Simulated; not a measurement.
CsLi2Br3: consecutive steps of a trajectory

Computed with an electronic-structure code, DFT PBEsol, scalar-relativistic, plane waves, PAW. Settings: plane waves to 420 eV, k-mesh 2×2×1 (shifted by 0.5, 0.5, 0.0 steps), Fermi–Dirac smearing 0.069 eV. The mesh is coarse. No spin polarisation.

18 atoms, starting at 1.02 times the perfect crystal's volume (space group Immm, the cell as given, not relaxed at this level); constant energy, velocities drawn at 800 K, fixed cell; 66 steps of 1.5 fs. The run is short and not equilibrated.

Positions in Å, velocities in 0.01 Å/fs, forces in eV/Å; dE is the potential energy from the first frame shown.

```xyz
18
Lattice="-4.6945 -5.6816 0.0000 -2.3473 -2.8408 6.6570 -9.3891 5.6816 0.0000" Properties=species:S:1:pos:R:3:v100:R:3:forces:R:3 pbc="T T T" time_fs=33.00 dE_eV=0.0000 T_K=505
Cs   -7.0237   -0.0006   -0.0868    0.0446    0.0018   -0.2564   -0.1218    0.0299    0.0971
Cs   -2.3929   -0.0201    0.1909   -0.1245   -0.0626    0.5617    0.1429    0.0035   -0.2072
Cs  -11.6961   -0.0220    0.0139    0.1214   -0.0709    0.0254    0.0137   -0.0557   -0.1751
Li   -7.0785   -0.3638    4.2089   -0.0875   -0.9217    0.1209   -0.0002    0.2026   -0.0670
Li   -7.2239   -5.7777    4.1743   -0.1984   -0.4281   -0.6116    0.1668   -0.0701   -0.3064
Li  -11.4660   -0.4072    3.6416   -1.0116   -0.9007   -0.1466   -0.6227    0.3805    0.5475
Li   -9.3792    3.1872    2.3495   -0.0255    1.1249    0.1268   -0.0185   -0.0398    0.3009
Li   -9.3591   -2.9424    2.5383   -0.1920   -0.1789    0.0423   -0.1545    0.1219    0.0023
Li   -4.4943   -2.6644    2.2702    0.4319    0.3408    0.4314   -0.1329   -0.1031    0.4795
Br  -11.6770   -2.7657    3.6875    0.1459    0.1931   -0.0948   -0.2905   -0.3883   -0.0497
Br   -7.1963   -2.7792    3.7283   -0.3947    0.1470    0.0450    0.5432   -0.4105    0.0533
Br  -11.8618    2.8613    3.7537   -0.3457    0.0962    0.0877    0.2459    0.2570   -0.1538
Br   -9.2932   -0.1416    2.9198    0.3972   -0.3694   -0.1262    0.3469    0.4180   -0.2744
Br   -4.7921    0.1470    2.9705   -0.2935    0.3979    0.0783    0.0250   -0.3673   -0.0593
Br   -4.6386   -5.6042    2.8937    0.1541    0.2169   -0.1579   -0.1166   -0.1203   -0.0783
Br   -9.4426    2.8049   -0.0384   -0.1498   -0.1096   -0.1531    0.0678    0.0267   -0.1195
Br   -9.3841   -2.8412    0.0394    0.0207   -0.0047    0.1023    0.0405   -0.0376   -0.1387
Br   -4.5261   -2.9349   -0.1113    0.4909   -0.2647   -0.3284   -0.1348    0.1525    0.1487
18
Lattice="-4.6945 -5.6816 0.0000 -2.3473 -2.8408 6.6570 -9.3891 5.6816 0.0000" Properties=species:S:1:pos:R:3:v100:R:3:forces:R:3 pbc="T T T" time_fs=34.50 dE_eV=0.0100 T_K=500
Cs   -7.0231   -0.0006   -0.0906    0.0433    0.0021   -0.2553   -0.1259    0.0283    0.1040
Cs   -2.3947   -0.0210    0.1993   -0.1230   -0.0625    0.5594    0.1427    0.0073   -0.2172
Cs  -11.6943   -0.0231    0.0143    0.1215   -0.0716    0.0235    0.0187   -0.0592   -0.1750
Li   -7.0798   -0.3773    4.2106   -0.0878   -0.8767    0.1076   -0.0027    0.2293   -0.0608
Li   -7.2266   -5.7842    4.1647   -0.1637   -0.4423   -0.6721    0.1660   -0.0669   -0.2742
Li  -11.4822   -0.4201    3.6403   -1.1315   -0.8153   -0.0349   -0.5272    0.4381    0.5237
Li   -9.3796    3.2040    2.3519   -0.0291    1.1142    0.1871   -0.0166   -0.0629    0.2776
Li   -9.3622   -2.9449    2.5389   -0.2240   -0.1522    0.0422   -0.1519    0.1344   -0.0038
Li   -4.4880   -2.6594    2.2774    0.4024    0.3192    0.5263   -0.1504   -0.1046    0.4307
Br  -11.6749   -2.7628    3.6861    0.1404    0.1856   -0.0956   -0.3110   -0.4332   -0.0473
Br   -7.2021   -2.7770    3.7290   -0.3846    0.1392    0.0460    0.5667   -0.4507    0.0520
Br  -11.8669    2.8628    3.7550   -0.3411    0.1009    0.0849    0.2613    0.2642   -0.1489
Br   -9.2872   -0.1471    2.9179    0.4027   -0.3617   -0.1309    0.2580    0.4255   -0.2509
Br   -4.7965    0.1530    2.9716   -0.2930    0.3911    0.0772    0.0285   -0.3851   -0.0592
Br   -4.6363   -5.6009    2.8914    0.1519    0.2148   -0.1593   -0.1249   -0.1193   -0.0749
Br   -9.4448    2.8032   -0.0408   -0.1486   -0.1090   -0.1551    0.0673    0.0353   -0.0991
Br   -9.3838   -2.8412    0.0409    0.0215   -0.0054    0.0997    0.0419   -0.0415   -0.1468
Br   -4.5187   -2.9389   -0.1162    0.4884   -0.2618   -0.3255   -0.1404    0.1609    0.1703
18
Lattice="-4.6945 -5.6816 0.0000 -2.3473 -2.8408 6.6570 -9.3891 5.6816 0.0000" Properties=species:S:1:pos:R:3:v100:R:3:forces:R:3 pbc="T T T" time_fs=36.00 dE_eV=0.0213 T_K=495
Cs   -7.0224   -0.0005   -0.0945    0.0419    0.0024   -0.2541   -0.1297    0.0265    0.1109
Cs   -2.3966   -0.0220    0.2077   -0.1214   -0.0624    0.5570    0.1419    0.0113   -0.2275
Cs  -11.6925   -0.0241    0.0146    0.1218   -0.0722    0.0216    0.0240   -0.0627   -0.1743
Li   -7.0811   -0.3901    4.2121   -0.0886   -0.8260    0.0956   -0.0050    0.2567   -0.0542
Li   -7.2288   -5.7910    4.1542   -0.1292   -0.4558   -0.7257    0.1648   -0.0626   -0.2394
Li  -11.5000   -0.4316    3.6406   -1.2315   -0.7179    0.0720   -0.4321    0.4958    0.5011
Li   -9.3801    3.2206    2.3551   -0.0323    1.0984    0.2423   -0.0144   -0.0880    0.2522
Li   -9.3658   -2.9470    2.5395   -0.2552   -0.1228    0.0407   -0.1479    0.1468   -0.0099
Li   -4.4822   -2.6548    2.2860    0.3690    0.2973    0.6107   -0.1700   -0.1057    0.3789
Br  -11.6728   -2.7601    3.6846    0.1346    0.1774   -0.0965   -0.3312   -0.4775   -0.0446
Br   -7.2078   -2.7750    3.7297   -0.3742    0.1307    0.0469    0.5897   -0.4916    0.0499
Br  -11.8720    2.8643    3.7562   -0.3362    0.1058    0.0823    0.2784    0.2700   -0.1427
Br   -9.2811   -0.1525    2.9159    0.4065   -0.3539   -0.1353    0.1699    0.4325   -0.2285
Br   -4.8009    0.1588    2.9728   -0.2925    0.3840    0.0762    0.0325   -0.4028   -0.0591
Br   -4.6340   -5.5977    2.8890    0.1496    0.2126   -0.1606   -0.1343   -0.1169   -0.0710
Br   -9.4470    2.8016   -0.0431   -0.1474   -0.1083   -0.1567    0.0666    0.0446   -0.0782
Br   -9.3834   -2.8413    0.0424    0.0222   -0.0062    0.0970    0.0432   -0.0455   -0.1548
Br   -4.5114   -2.9428   -0.1211    0.4858   -0.2589   -0.3222   -0.1463    0.1692    0.1911
18
Lattice="-4.6945 -5.6816 0.0000 -2.3473 -2.8408 6.6570 -9.3891 5.6816 0.0000" Properties=species:S:1:pos:R:3:v100:R:3:forces:R:3 pbc="T T T" time_fs=37.50 dE_eV=0.0344 T_K=489
Cs   -7.0218   -0.0005   -0.0983    0.0405    0.0026   -0.2529   -0.1333    0.0245    0.1178
Cs   -2.3984   -0.0229    0.2160   -0.1199   -0.0623    0.5545    0.1403    0.0154   -0.2379
Cs  -11.6906   -0.0252    0.0149    0.1221   -0.0729    0.0197    0.0295   -0.0665   -0.1728
Li   -7.0825   -0.4021    4.2135   -0.0898   -0.7696    0.0850   -0.0069    0.2843   -0.0474
Li   -7.2304   -5.7979    4.1429   -0.0950   -0.4683   -0.7718    0.1632   -0.0572   -0.2025
Li  -11.5191   -0.4416    3.6425   -1.3120   -0.6088    0.1744   -0.3399    0.5511    0.4805
Li   -9.3806    3.2370    2.3592   -0.0351    1.0773    0.2921   -0.0120   -0.1149    0.2254
Li   -9.3699   -2.9486    2.5401   -0.2855   -0.0910    0.0381   -0.1424    0.1590   -0.0157
Li   -4.4769   -2.6505    2.2958    0.3313    0.2752    0.6842   -0.1916   -0.1063    0.3252
Br  -11.6708   -2.7575    3.6832    0.1284    0.1683   -0.0972   -0.3512   -0.5195   -0.0419
Br   -7.2134   -2.7731    3.7304   -0.3633    0.1214    0.0478    0.6120   -0.5327    0.0471
Br  -11.8770    2.8659    3.7574   -0.3310    0.1107    0.0798    0.2972    0.2743   -0.1352
Br   -9.2750   -0.1577    2.9138    0.4088   -0.3461   -0.1392    0.0849    0.4396   -0.2076
Br   -4.8052    0.1645    2.9739   -0.2919    0.3765    0.0751    0.0369   -0.4204   -0.0588
Br   -4.6318   -5.5945    2.8865    0.1470    0.2106   -0.1619   -0.1448   -0.1129   -0.0667
Br   -9.4492    2.8000   -0.0455   -0.1462   -0.1074   -0.1579    0.0659    0.0543   -0.0573
Br   -9.3831   -2.8414    0.0438    0.0230   -0.0070    0.0941    0.0444   -0.0495   -0.1628
Br   -4.5042   -2.9466   -0.1259    0.4831   -0.2557   -0.3186   -0.1523    0.1775    0.2107
18
Lattice="-4.6945 -5.6816 0.0000 -2.3473 -2.8408 6.6570 -9.3891 5.6816 0.0000" Properties=species:S:1:pos:R:3:v100:R:3:forces:R:3 pbc="T T T" time_fs=39.00 dE_eV=0.0494 T_K=482
Cs   -7.0212   -0.0005   -0.1020    0.0390    0.0029   -0.2516   -0.1366    0.0223    0.1247
Cs   -2.4002   -0.0239    0.2243   -0.1184   -0.0621    0.5518    0.1382    0.0195   -0.2484
Cs  -11.6888   -0.0263    0.0152    0.1224   -0.0737    0.0179    0.0351   -0.0705   -0.1708
Li   -7.0838   -0.4132    4.2147   -0.0914   -0.7075    0.0758   -0.0085    0.3116   -0.0406
Li   -7.2316   -5.8050    4.1310   -0.0612   -0.4796   -0.8100    0.1610   -0.0506   -0.1642
Li  -11.5393   -0.4499    3.6458   -1.3738   -0.4886    0.2727   -0.2523    0.6017    0.4625
Li   -9.3812    3.2530    2.3639   -0.0373    1.0503    0.3362   -0.0093   -0.1434    0.1976
Li   -9.3744   -2.9497    2.5407   -0.3144   -0.0566    0.0342   -0.1354    0.1709   -0.0214
Li   -4.4722   -2.6465    2.3065    0.2889    0.2530    0.7463   -0.2150   -0.1063    0.2705
Br  -11.6690   -2.7551    3.6817    0.1219    0.1586   -0.0980   -0.3706   -0.5572   -0.0392
Br   -7.2187   -2.7714    3.7311   -0.3520    0.1114    0.0486    0.6337   -0.5735    0.0437
Br  -11.8819    2.8676    3.7586   -0.3254    0.1157    0.0774    0.3178    0.2771   -0.1267
Br   -9.2689   -0.1629    2.9117    0.4097   -0.3380   -0.1428    0.0048    0.4471   -0.1886
Br   -4.8096    0.1701    2.9750   -0.2912    0.3687    0.0740    0.0418   -0.4378   -0.0584
Br   -4.6296   -5.5914    2.8841    0.1443    0.2086   -0.1630   -0.1567   -0.1074   -0.0622
Br   -9.4514    2.7984   -0.0478   -0.1450   -0.1063   -0.1587    0.0652    0.0643   -0.0366
Br   -9.3828   -2.8415    0.0452    0.0238   -0.0080    0.0911    0.0455   -0.0535   -0.1706
Br   -4.4969   -2.9505   -0.1306    0.4803   -0.2524   -0.3146   -0.1585    0.1855    0.2288
18
Lattice="-4.6945 -5.6816 0.0000 -2.3473 -2.8408 6.6570 -9.3891 5.6816 0.0000" Properties=species:S:1:pos:R:3:v100:R:3:forces:R:3 pbc="T T T" time_fs=40.50 dE_eV=0.0664 T_K=475
Cs   -7.0207   -0.0004   -0.1058    0.0375    0.0031   -0.2502   -0.1396    0.0200    0.1315
Cs   -2.4019   -0.0248    0.2326   -0.1169   -0.0619    0.5491    0.1354    0.0237   -0.2591
Cs  -11.6870   -0.0274    0.0155    0.1228   -0.0745    0.0160    0.0408   -0.0746   -0.1681
Li   -7.0852   -0.4233    4.2158   -0.0933   -0.6397    0.0681   -0.0096    0.3381   -0.0339
Li   -7.2323   -5.8123    4.1186   -0.0280   -0.4893   -0.8401    0.1582   -0.0428   -0.1249
Li  -11.5603   -0.4563    3.6506   -1.4179   -0.3585    0.3675   -0.1706    0.6453    0.4474
Li   -9.3817    3.2685    2.3693   -0.0390    1.0173    0.3745   -0.0063   -0.1730    0.1694
Li   -9.3793   -2.9503    2.5412   -0.3418   -0.0197    0.0292   -0.1271    0.1822   -0.0267
Li   -4.4682   -2.6429    2.3182    0.2414    0.2309    0.7970   -0.2401   -0.1058    0.2157
Br  -11.6672   -2.7528    3.6802    0.1150    0.1482   -0.0987   -0.3895   -0.5886   -0.0367
Br   -7.2239   -2.7698    3.7318   -0.3403    0.1007    0.0494    0.6547   -0.6133    0.0398
Br  -11.8868    2.8694    3.7598   -0.3194    0.1207    0.0752    0.3398    0.2783   -0.1171
Br   -9.2627   -0.1679    2.9095    0.4091   -0.3298   -0.1461   -0.0694    0.4553   -0.1718
Br   -4.8140    0.1755    2.9761   -0.2903    0.3606    0.0730    0.0472   -0.4550   -0.0579
Br   -4.6275   -5.5883    2.8816    0.1414    0.2067   -0.1641   -0.1699   -0.1004   -0.0577
Br   -9.4536    2.7968   -0.0502   -0.1438   -0.1051   -0.1592    0.0643    0.0746   -0.0168
Br   -9.3824   -2.8417    0.0465    0.0247   -0.0090    0.0880    0.0464   -0.0575   -0.1783
Br   -4.4897   -2.9542   -0.1353    0.4774   -0.2490   -0.3103   -0.1647    0.1933    0.2453
18
Lattice="-4.6945 -5.6816 0.0000 -2.3473 -2.8408 6.6570 -9.3891 5.6816 0.0000" Properties=species:S:1:pos:R:3:v100:R:3:forces:R:3 pbc="T T T" time_fs=42.00 dE_eV=0.0851 T_K=466
Cs   -7.0201   -0.0004   -0.1095    0.0359    0.0033   -0.2487   -0.1424    0.0175    0.1382
Cs   -2.4037   -0.0257    0.2408   -0.1154   -0.0616    0.5462    0.1321    0.0279   -0.2698
Cs  -11.6851   -0.0286    0.0157    0.1233   -0.0753    0.0142    0.0465   -0.0789   -0.1648
Li   -7.0866   -0.4323    4.2167   -0.0954   -0.5666    0.0617   -0.0103    0.3630   -0.0275
Li   -7.2325   -5.8197    4.1058    0.0047   -0.4973   -0.8621    0.1546   -0.0338   -0.0854
Li  -11.5818   -0.4606    3.6569   -1.4456   -0.2204    0.4596   -0.0951    0.6796    0.4355
Li   -9.3823    3.2835    2.3751   -0.0399    0.9781    0.4069   -0.0029   -0.2034    0.1412
Li   -9.3846   -2.9503    2.5416   -0.3673    0.0194    0.0231   -0.1173    0.1927   -0.0316
Li   -4.4650   -2.6396    2.3304    0.1886    0.2090    0.8363   -0.2665   -0.1046    0.1616
Br  -11.6655   -2.7506    3.6788    0.1078    0.1373   -0.0993   -0.4079   -0.6119   -0.0343
Br   -7.2289   -2.7684    3.7326   -0.3283    0.0892    0.0500    0.6749   -0.6514    0.0354
Br  -11.8915    2.8713    3.7609   -0.3131    0.1258    0.0731    0.3633    0.2779   -0.1068
Br   -9.2566   -0.1727    2.9073    0.4072   -0.3215   -0.1491   -0.1372    0.4644   -0.1573
Br   -4.8183    0.1809    2.9772   -0.2894    0.3522    0.0719    0.0532   -0.4717   -0.0573
Br   -4.6254   -5.5852    2.8792    0.1382    0.2049   -0.1651   -0.1846   -0.0919   -0.0532
Br   -9.4557    2.7952   -0.0526   -0.1427   -0.1036   -0.1594    0.0635    0.0850    0.0020
Br   -9.3820   -2.8418    0.0478    0.0255   -0.0100    0.0847    0.0473   -0.0613   -0.1858
Br   -4.4826   -2.9579   -0.1399    0.4743   -0.2454   -0.3057   -0.1711    0.2007    0.2599
```

What is the next frame?

```xyz
18
Lattice="-4.6945 -5.6816 0.0000 -2.3473 -2.8408 6.6570 -9.3891 5.6816 0.0000" Properties=species:S:1:pos:R:3:v100:R:3:forces:R:3 pbc="T T T" time_fs=43.50 dE_eV=0.1049 T_K=457
Cs   -7.0196   -0.0003   -0.1133    0.0344    0.0035   -0.2472   -0.1449    0.0150    0.1447
Cs   -2.4054   -0.0266    0.2490   -0.1140   -0.0613    0.5432    0.1282    0.0322   -0.2805
Cs  -11.6833   -0.0297    0.0159    0.1238   -0.0762    0.0124    0.0521   -0.0834   -0.1611
Li   -7.0881   -0.4403    4.2176   -0.0976   -0.4885    0.0565   -0.0105    0.3858   -0.0216
Li   -7.2321   -5.8272    4.0927    0.0365   -0.5032   -0.8758    0.1503   -0.0236   -0.0460
Li  -11.6037   -0.4629    3.6644   -1.4582   -0.0762    0.5495   -0.0260    0.7029    0.4267
Li   -9.3829    3.2978    2.3815   -0.0401    0.9324    0.4335    0.0008   -0.2343    0.1136
Li   -9.3903   -2.9497    2.5419   -0.3906    0.0606    0.0161   -0.1063    0.2024   -0.0361
Li   -4.4626   -2.6366    2.3432    0.1302    0.1873    0.8645   -0.2939   -0.1028    0.1089
Br  -11.6640   -2.7487    3.6773    0.1002    0.1261   -0.0999   -0.4258   -0.6254   -0.0321
Br   -7.2338   -2.7671    3.7333   -0.3159    0.0771    0.0506    0.6944   -0.6871    0.0309
Br  -11.8962    2.8732    3.7620   -0.3063    0.1308    0.0713    0.3878    0.2759   -0.0959
Br   -9.2505   -0.1775    2.9051    0.4042   -0.3130   -0.1518   -0.1983    0.4744   -0.1449
Br   -4.8227    0.1861    2.9783   -0.2884    0.3436    0.0709    0.0598   -0.4881   -0.0566
Br   -4.6233   -5.5821    2.8767    0.1347    0.2034   -0.1660   -0.2009   -0.0820   -0.0491
Br   -9.4578    2.7937   -0.0550   -0.1415   -0.1020   -0.1592    0.0626    0.0954    0.0195
Br   -9.3816   -2.8420    0.0491    0.0264   -0.0112    0.0812    0.0481   -0.0650   -0.1931
Br   -4.4755   -2.9616   -0.1445    0.4712   -0.2417   -0.3009   -0.1775    0.2077    0.2727
```

Wall-clock times with 18 atoms in the input: PBEsol single point, 1.8 s; PBEsol dynamics run, 65 s. They ran on 4 threads (processor not recorded). Launch command: `dft run input.yaml --threads 4 --pin off --max-ram 5120MiB --backend cpu --events-out ev --progress --plain --runs-dir out`. The times give a sense of scale, and aren't a controlled comparison. The program was a development build.
